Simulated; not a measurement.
# What moves the field gradients of LuVO₄?

Cell of run 1: a COD entry (listed for 1273 K), taken as it stands.

```cif
data_LuVO4
_symmetry_space_group_name_H-M 'I4_1/amd:1'
_symmetry_Int_Tables_number 141
_cell_length_a 7.0478
_cell_length_b 7.0478
_cell_length_c 6.3022
_cell_angle_alpha 90.000
_cell_angle_beta 90.000
_cell_angle_gamma 90.000
loop_
_atom_site_label
_atom_site_type_symbol
_atom_site_symmetry_multiplicity
_atom_site_Wyckoff_symbol
_atom_site_fract_x
_atom_site_fract_y
_atom_site_fract_z
Lu Lu 4 a 0.0000 0.5000 0.2500
V V 4 b 0.0000 0.0000 0.5000
O O 16 h 0.0000 0.1882 0.3350
```

One atom of each set is listed; the run and its k-mesh use a cell of 12 atoms with edges of 5.90, 5.90, 5.90 Å.

Relaxed positions (PBE, cell held):

Lu (0.0000, 0.5000, 0.2500)
V (0.0000, 0.0000, 0.5000)
O (0.0000, 0.1872, 0.3254)

All runs are DFT with the program (plane waves and PAW, scalar-relativistic unless spin–orbit coupling is named, Γ-centred meshes, Fermi–Dirac smearing where given) in this cell.

Run 1: PBE, atoms as given; 420 eV, 5×5×5 k-points, smearing 0.02 eV.
Run 2: PBE, atoms relaxed; 420 eV, 5×5×5 k-points, smearing 0.02 eV.
Run 3: r2SCAN, at the relaxed atoms; 500 eV, 5×5×5 k-points, smearing 0.02 eV.

(1) What does each run give, and what moves the gradients most?

## Answers

(1) 

```csv
run,Lu V_zz (η),V V_zz (η),O V_zz (η)
1,16.04 (0.00),-1.79 (0.00),-2.28 (0.57)
2,14.37 (0.00),-3.46 (0.00),-2.04 (0.92)
3,14.52 (0.00),-3.58 (0.00),2.20 (0.85)
```

V_zz in 10²¹ V/m². Against run 1, the gradient tensors on these sites move by at most 1.67 in run 2 (V), 1.80 in run 3 (V). Taken one at a time, the positions of the atoms (as given or relaxed) move the tensors on these sites by up to 1.67 (largest principal value of the change, on V), the functional (r2SCAN with its higher cutoff) by 0.25 (O). On some sites the largest principal value moves to another axis from run to run, and the sign of V_zz can flip with it.

Without spin–orbit coupling the gradients at and beside Lu can be off by some per cent, at some sites by more. In runs 1, 3 the atoms aren't at the calculated equilibrium (largest force 1.5, 0.28 eV/Å).

Timing: 3 timed runs behind this (inputs of 12 atoms) needed 11 to 24 s of wall time each, on one thread of AMD EPYC 9R45 (Zen 5). Launch command: `dft run input.yaml --threads 1 --pin off --max-ram 2560MiB --backend cpu --events-out ev --progress --plain --runs-dir out`. The hosts were shared with other jobs. The program was a development build.
